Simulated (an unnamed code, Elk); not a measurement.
# Band structure of YTl

```xyz
2
Lattice="3.7510 0.0000 0.0000 0.0000 3.7510 0.0000 0.0000 0.0000 3.7510" Properties=species:S:1:pos:R:3 pbc="T T T"
Y     1.8755    1.8755    1.8755
Tl    0.0000    0.0000    0.0000
```

Atoms are numbered in the order listed.

The cell is COD entry 1527195, as deposited and not checked against the literature; nothing was relaxed.

No spin–orbit coupling, which matters for the heavy atoms here.

Method: DFT, PBE, all-electron APW+lo, Dirac cores, scalar-relativistic bands (Elk 11.2.3 with local patches).

The runs use a Γ-centred 8×8×8 k mesh, Fermi–Dirac smearing of 0.0272 eV, R·Kmax = 8 on the mean sphere radius, lmax = 10, no spin polarisation; the unnamed code's LAPW agrees with Elk's plain run of this crystal in finding no gap (where the two part, Elk's levels and gaps are left out).

Points in fractions of the reciprocal vectors of this cell: Γ (0, 0, 0), X (0, 0.5, 0), M (0.5, 0.5, 0), R (0.5, 0.5, 0.5). The path runs Γ–X–M–Γ–R–X–R–M. Energies are in eV from the Fermi level; (×n) counts levels within 4 meV of each other, which need not be degenerate by symmetry.

List the levels at R between -20 and 10 eV.

-11.64 (×3), -11.26 (×2), -4.31, -2.51 (×3), 4.26 (×3), 4.74 (×2), 7.21, 8.03 (×3).

List the levels at Γ between -20 and 10 eV.

-11.74 (×2), -11.50 (×3), -9.03, -0.13 (×2), 3.12 (×3), 3.54 (×3), 5.64.

List the levels at X between -20 and 10 eV.

-11.69, -11.55 (×2), -11.48, -11.46, -6.88, -4.14, 0.01, 0.63 (×2), 3.44, 4.52, 7.16, 7.61, 9.12 (×2), 9.64 (×2).

What is the band gap?

none: bands cross the Fermi level, a metal.

Wall time of the runs with 2 atoms in the input: unnamed code, 32 s on one thread (processor not recorded). Some hosts were shared with other jobs. The unnamed code was a development build.
